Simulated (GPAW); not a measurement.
# Ag (Fm-3m) in GPAW: settings compared

The runs below take Ag through equation of state, band structure, with MS2, optPBE-vdW, SOGGA.

All numbers are computed with GPAW 26.7.0; they aren't measurements. Logs are shortened: lines on timing, memory, paths and dates and some standing lists are left out, and cuts for length are marked. The log counts tension as positive stress, the text compression.

## (1) The structure

It takes space group Fm-3m (No. 225, cubic). The conventional cell has a = 4.085 Å, b = 4.085 Å, c = 4.085 Å, α = 90.00°, β = 90.00°, γ = 90.00°. Ag (site symmetry m-3m) has 12 Ag at 2.89 Å as nearest neighbours.

## (2) Equation of state, MS2

Contents of run.py:

```python
from ase.eos import EquationOfState
from ase.io import Trajectory, read
from ase.units import GPa
from gpaw import GPAW, PW

atoms = read('POSCAR')

traj = Trajectory('eos.traj', 'w')
volumes, energies = [], []
for x in [0.94, 0.96, 0.98, 1.0, 1.02, 1.04, 1.06]:
    a = atoms.copy()
    a.set_cell(atoms.cell * x**(1 / 3), scale_atoms=True)
    calc = GPAW(mode=PW(600),
                xc='MGGA_X_MS2+GGA_C_REGTPSS',
                kpts={'size': (11, 11, 11), 'gamma': True},
                occupations={'name': 'fermi-dirac', 'width': 0.05},
                nbands=18,
                convergence={'density': 1e-05, 'energy': 1e-05},
                maxiter=150,
                txt=f'eos-{x:.2f}.txt')
    a.calc = calc
    energies.append(a.get_potential_energy(force_consistent=True))
    volumes.append(a.get_volume())
    p = -a.get_stress()[:3].mean() / GPa
    calc.write(f'eos-{x:.2f}.gpw')
    traj.write(a)
    print(f'{x:.2f} {volumes[-1]:10.4f} A^3 {energies[-1]:14.6f} eV {p:9.3f} GPa', flush=True)

v0, e0, B = EquationOfState(volumes, energies, eos='birchmurnaghan').fit()
print(f'V0 = {v0:.4f} A^3, E0 = {e0:.6f} eV, B0 = {B / GPa:.2f} GPa')
```

Contents of POSCAR:

```
Ag
1.0
    0.0000000000      2.0427500000      2.0427500000
    2.0427500000      0.0000000000      2.0427500000
    2.0427500000      2.0427500000      0.0000000000
Ag
1
Direct
    0.0000000000      0.0000000000      0.0000000000
```

Potentials or basis: GPAW PAW data sets (gpaw-data 1.2.1), pw.

Launch:

```
$ OMP_NUM_THREADS=1 python run.py
```

What it wrote:

```text
__  _  _
 | _ |_)|_||  |
 |__||  | ||/\| - 26.7.0

Input parameters:
  mode=PW(ecut=600.0),
  convergence={'density': 1e-05, 'energy': 1e-05},
  kpts=MonkhorstPack(size=(11, 11, 11), gamma=True),
  maxiter=150,
  nbands=18,
  occupations=Occupations(name='fermi-dirac', width=0.05),
  xc=XC(name='MGGA_X_MS2+GGA_C_REGTPSS')

Diagonalizing LCAO Hamiltonian
Converting LCAO to pw mode

       Ag

Atoms  # Å, Bohr magnetons
|   | symbol |        x |        y |        z |    initial magnetic moments |
|---|--------|----------|----------|----------|-----------------------------|
| 0 |     Ag | 0.000000 | 0.000000 | 0.000000 | ( 0.0000,  0.0000,  0.0000) |

Unit cell  # Å
| periodic |        x |        y |        z |  lengths |    angles |
|----------|----------|----------|----------|----------|-----------|
|      yes | 0.000000 | 2.001050 | 2.001050 | 2.829911 | 60.000000 |
|      yes | 2.001050 | 0.000000 | 2.001050 | 2.829911 | 60.000000 |
|      yes | 2.001050 | 2.001050 | 0.000000 | 2.829911 | 60.000000 |

Number of symmetries: 48
Symmetry operations  # r_c * U_cc + t_c -> r_c
|    | kind |            matrix            |
|----|------|------------------------------|
|  0 |  σ   |  1, 0, 0,  1, 0,-1,  1,-1, 0 |
|  1 |  C2  |  1, 0, 0,  1,-1, 0,  1, 0,-1 |
|  2 |  E   |  1, 0, 0,  0, 1, 0,  0, 0, 1 |
|  3 |  σ   |  1, 0, 0,  0, 0, 1,  0, 1, 0 |
|  4 |  C4  |  1, 0,-1,  1, 0, 0,  1,-1, 0 |
|  5 |  S6  |  1, 0,-1,  1,-1, 0,  1, 0, 0 |
|  6 |  σ   |  1, 0,-1,  0, 1,-1,  0, 0,-1 |
|  7 |  C3  |  1, 0,-1,  0, 0,-1,  0, 1,-1 |
|  8 |  S6  |  1,-1, 0,  1, 0, 0,  1, 0,-1 |
|  9 |  C4  |  1,-1, 0,  1, 0,-1,  1, 0, 0 |
| 10 |  C3  |  1,-1, 0,  0,-1, 1,  0,-1, 0 |
| 11 |  σ   |  1,-1, 0,  0,-1, 0,  0,-1, 1 |
| 12 |  σ   |  0, 1, 0,  1, 0, 0,  0, 0, 1 |
| 13 |  C4  |  0, 1, 0,  0, 1,-1, -1, 1, 0 |
| 14 |  C3  |  0, 1, 0,  0, 0, 1,  1, 0, 0 |
| 15 |  S6  |  0, 1, 0, -1, 1, 0,  0, 1,-1 |
| 16 |  C2  |  0, 1,-1,  1, 0,-1,  0, 0,-1 |
| 17 |  σ   |  0, 1,-1,  0, 1, 0, -1, 1, 0 |
| 18 |  S4  |  0, 1,-1,  0, 0,-1,  1, 0,-1 |
| 19 |  C4  |  0, 1,-1, -1, 1, 0,  0, 1, 0 |
| 20 |  C3  |  0, 0, 1,  1, 0, 0,  0, 1, 0 |
| 21 |  σ   |  0, 0, 1,  0, 1, 0,  1, 0, 0 |
| 22 |  S6  |  0, 0, 1,  0,-1, 1, -1, 0, 1 |
| 23 |  C4  |  0, 0, 1, -1, 0, 1,  0,-1, 1 |
| 24 |  S4  |  0, 0,-1,  1, 0,-1,  0, 1,-1 |
| 25 |  C3  |  0, 0,-1,  0, 1,-1,  1, 0,-1 |
| 26 |  C2  |  0, 0,-1,  0,-1, 0, -1, 0, 0 |
| 27 |  S6  |  0, 0,-1, -1, 0, 0,  0,-1, 0 |
| 28 |  S4  |  0,-1, 1,  1,-1, 0,  0,-1, 0 |
| 29 |  C4  |  0,-1, 1,  0, 0, 1, -1, 0, 1 |
| 30 |  C2  |  0,-1, 1,  0,-1, 0,  1,-1, 0 |
| 31 |  σ   |  0,-1, 1, -1, 0, 1,  0, 0, 1 |
| 32 |  C3  |  0,-1, 0,  1,-1, 0,  0,-1, 1 |
| 33 |  S6  |  0,-1, 0,  0, 0,-1, -1, 0, 0 |
| 34 |  S4  |  0,-1, 0,  0,-1, 1,  1,-1, 0 |
| 35 |  C2  |  0,-1, 0, -1, 0, 0,  0, 0,-1 |
| 36 |  C2  | -1, 1, 0,  0, 1, 0,  0, 1,-1 |
| 37 |  S6  | -1, 1, 0,  0, 1,-1,  0, 1, 0 |
| 38 |  S4  | -1, 1, 0, -1, 0, 1, -1, 0, 0 |
| 39 |  C3  | -1, 1, 0, -1, 0, 0, -1, 0, 1 |
| 40 |  S6  | -1, 0, 1,  0, 0, 1,  0,-1, 1 |
| 41 |  C2  | -1, 0, 1,  0,-1, 1,  0, 0, 1 |
| 42 |  C3  | -1, 0, 1, -1, 1, 0, -1, 0, 0 |
| 43 |  S4  | -1, 0, 1, -1, 0, 0, -1, 1, 0 |
| 44 |  C2  | -1, 0, 0,  0, 0,-1,  0,-1, 0 |
| 45 |  i   | -1, 0, 0,  0,-1, 0,  0, 0,-1 |
| 46 |  σ   | -1, 0, 0, -1, 1, 0, -1, 0, 1 |
| 47 |  C2  | -1, 0, 0, -1, 0, 1, -1, 1, 0 |

BZ-sampling:
  Number of BZ points: 1331
  Number of IBZ points: 56

  Monkhorst-Pack size: [11, 11, 11]
  Monkhorst-Pack shift: [0, 0, 0]

K-points  # in reciprocal-cell coordinates
|     |                                coordinates |     weight |
|-----|--------------------------------------------|------------|
|   0 | (  0.00000000,   0.00000000,   0.00000000) | 0.00075131 |
|   1 | (  0.09090909,   0.09090909,   0.00000000) | 0.00450789 |
|   2 | (  0.09090909,   0.09090909,   0.09090909) | 0.00601052 |
|   3 | (  0.18181818,   0.09090909,   0.09090909) | 0.00901578 |
|   4 | (  0.18181818,   0.18181818,   0.00000000) | 0.00450789 |
|   5 | (  0.18181818,   0.18181818,   0.09090909) | 0.01803156 |
|   6 | (  0.18181818,   0.18181818,   0.18181818) | 0.00601052 |
|   7 | (  0.27272727,   0.18181818,   0.09090909) | 0.01803156 |
|   8 | (  0.27272727,   0.18181818,   0.18181818) | 0.01803156 |
|   9 | (  0.27272727,   0.27272727,   0.00000000) | 0.00450789 |
| ... |                                            |            |
|  55 | (  0.45454545,   0.45454545,   0.45454545) | 0.00601052 |

Plane wave coefficients: 543
Cutoff: 600.0 eV

Spin-components: 1 (collinear spins)
Bands:           18
Projectors:      6
Spin-degeneracy: 2
Datatype:        complex128

Density:
  Valence electrons: 17.0
  Components: 1
  Grid points: [16 16 16]
  Charge: 0.0  # |e|

Potential:
  Grid points: [16 16 16]

species:
  Ag:
    name:    Silver
    Z:       47.0
    valence: 17
    core:    30
    charge:  0.0  # [|e|]
    compensation charges:
      type: gauss
      rc: 0.40  # [Å]
      lmax: 2
    cutoffs:
      filter: 2.35  # [Å]
      core: 2.19  # [Å]
    projectors
    | kind |    occ | energy [eV] | rcut [Å] |
    |------|--------|-------------|----------|
    |   5s |  1.000 |      -4.401 |    1.286 |
    |   4p |  6.000 |     -58.577 |    1.328 |
    |   5p |  0.000 |      -0.738 |    1.328 |
    |   4d | 10.000 |      -7.446 |    1.180 |
    |    s |        |      22.811 |    1.286 |
    |    d |        |      19.766 |    1.180 |

    Using partial waves for Ag as LCAO basis

Reference energy: -144597.826354  # eV

eigensolver:
  PPCG
  Converge bands: occupied
  niter=2

density mixing:
  MSR1-Mixer
  Pratt-step length: 0.05
  Maximum mixing coefficient: 0.75
  Old densities: 10
  SVD Regularization: 0.005
  Good broyden scale: 1.0
  Trust region scale: 1.0
  Backstep threshold: 4.0
  History deletion threshold: 6.0
  Fourier metric: weight=20.0, sigma=0.015

occupation numbers:
  Fermi-Dirac:
    width: 0.0500  # eV

poisson solver:
  ecut: 4800.0  # eV

xc functional:
  name: MGGA_X_MS2+GGA_C_REGTPSS with 2 nearest neighbor stencil

convergence criteria:
- Maximum integral of absolute [dens]ity change: 1e-05 electrons / valence electron
- Maximum [total energy] change in last 3 cyles: 1e-05 eV / valence electron
- Maximum integral of absolute [eigenst]ate change: 4e-08 eV^2 / valence electron
maximum number of iterations: 150

SCF iterations
|iter     | |      energy | eigst |  dens |
|---------|-|-------------|-------|-------|
|iter:   1| |  -10.044008 | -0.01 |       |
|iter:   2| |    1.829467 | -1.29 | -1.07 |
|iter:   3| |    1.876491 | -3.95 | -1.38 |
|iter:   4| |    1.968382 | -3.71 | -1.46 |
|iter:   5| |    1.963464 | -3.88 | -1.87 |
|iter:   6| |    1.963186 | -5.15 | -2.08 |
|iter:   7| |    1.976307 | -4.38 | -2.06 |
|iter:   8| |    1.976805 | -5.19 | -2.76 |
|iter:   9| |    1.976793 | -6.43 | -3.66 |
|iter:  10| |    1.976787c| -6.38 | -4.02 |
|iter:  11| |    1.976787c| -9.43c| -4.87 |
|iter:  12| |    1.976787c| -9.77c| -5.90c|

Converged in 12 steps
Energy contributions relative to reference atoms: (reference = -144597.826354)

Energy contributions:
  Kinetic:           2.890578
  Coulomb:          -3.646001
  Zero:              0.216732
  External:          0.000000
  Xc:                2.516199
  Entropy:          -0.001443
  Spinorbit:         0.000000
  ----------------------------
  Free energy:       1.976065
  Extrapolated:      1.976787

dipole moment: (-12.506020, -12.506020, -12.506020)  # |e|*Ang

Fermi level: 9.154
Eigenvalues  # (at kpt = [0.000, 0.000, 0.000])
| band index |      eig [eV] | occ [0-2] |
|------------|---------------|-----------|
|          0 |       -47.691 |     2.000 |
|          1 |       -47.691 |     2.000 |
|          2 |       -47.691 |     2.000 |
|          3 |         0.667 |     2.000 |
|          4 |         3.964 |     2.000 |
|          5 |         3.964 |     2.000 |
[... 10 lines left out ...]
|         16 |        35.395 |     0.000 |
|         17 |        41.492 |     0.000 |

No gap
No difference between direct/indirect transitions

Stress tensor  # eV/Ang^3
|         x |         y |         z |
|-----------|-----------|-----------|
| -0.034919 |  0.000000 |  0.000000 |
|  0.000000 | -0.034919 |  0.000000 |
|  0.000000 |  0.000000 | -0.034919 |

# Writing to eos-0.94.gpw (mode='')
```

stdout:

```text
0.94    16.0252 A^3       1.976065 eV     5.595 GPa
0.96    16.3662 A^3       1.967558 eV     2.605 GPa
0.98    16.7071 A^3       1.964831 eV     0.002 GPa
1.00    17.0481 A^3       1.967277 eV    -2.264 GPa
1.02    17.3890 A^3       1.974222 eV    -4.229 GPa
1.04    17.7300 A^3       1.985059 eV    -5.927 GPa
1.06    18.0710 A^3       1.999252 eV    -7.387 GPa
V0 = 16.7071 A^3, E0 = 1.964848 eV, B0 = 117.87 GPa
```

Run time: 4.5 min. Hardware: 1 thread of Intel Xeon Platinum 8488C (Sapphire Rapids), shared host; peak memory 0.74 GiB.

Results:

| Item | Value |
| --- | --- |
| Equilibrium volume | 16.71 Å³/atom (rough: see the caveat) |
| Bulk modulus | 118 GPa (rough) |

Energy against volume, from the lowest point:
```csv
volume (Å³/atom),energy (meV/atom)
16.025,11.23
16.366,2.73
16.707,0.00
17.048,2.45
17.389,9.39
17.730,20.23
18.071,34.42
```

Caveat: the PAW data sets were made with another functional, which shifts forces and pressure a little.

[end of part 1 of 2]
